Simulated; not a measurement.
# Relaxing CsI

Theory: DFT PBEsol, scalar-relativistic, plane waves, PAW. Settings: 420 eV cutoff, 6×6×6 k-mesh, Gaussian smearing of 0.02 eV, no spin polarisation.

What was changed: relaxed at 4 GPa.

Input:

```yaml
crystal:
  lattice:
    - [0.0, 3.620420796, 3.620420796]
    - [3.620420796, 0.0, 3.620420796]
    - [3.620420796, 3.620420796, 0.0]
  atoms:
    - { symbol: Cs, position: [0.0, 0.0, 0.0] }
    - { symbol: I, position: [0.5, 0.5, 0.5] }
basis:
  ecutwfc: 420
kpoints:
  mp_grid: { grid: [6, 6, 6] }
hamiltonian:
  xc: pbesol
scf:
  occupations: { method: gaussian, width: 0.02 }
output:
  forces: true
  stress: true
  eigenvalues: true
relax:
  adjacent_minimum: "off"
  f_tol: 0.008
  max_steps: 50
  cell: { stress_tol: 0.08, p_target: 4.0 }
```

F is the free energy. Steps run on the plane waves of an earlier cell, but the last one, and at times one on the way, on a freshly chosen basis, so a repeated geometry can differ a little in energy. The relaxation lowers the enthalpy F + PV at the target pressure, so F itself can rise.

Steps:

| step | F − F(1) (eV) | largest force component (eV/Å) | V (Å³/atom) | P (GPa) |
| --- | --- | --- | --- | --- |
| 1 | 0.0000 | 0.000 | 47.454 | 2.48 |
| 2 | 0.0913 | 0.000 | 45.075 | 3.75 |
| 3 | 0.1124 | 0.000 | 44.640 | 4.03 |
| 4 | 0.1128 | 0.000 | 44.640 | 4.03 |

Relaxed structure:

```xyz
2
Lattice="0.0000 3.5474 3.5474 3.5474 0.0000 3.5474 3.5474 3.5474 0.0000" Properties=species:S:1:pos:R:3 pbc="T T T"
Cs    0.0000    0.0000    0.0000
I     3.5474    3.5474    3.5474
```

The structure is cubic, space group Fm-3m (No. 225). Conventional cell: a = 7.095 Å, b = 7.095 Å, c = 7.095 Å, α = 90.00°, β = 90.00°, γ = 90.00°. Cs (site symmetry m-3m) has 6 I at 3.55 Å as nearest neighbours. I (site symmetry m-3m) has 6 Cs at 3.55 Å as nearest neighbours.

The run converged. The run took of the order of 10 core-seconds.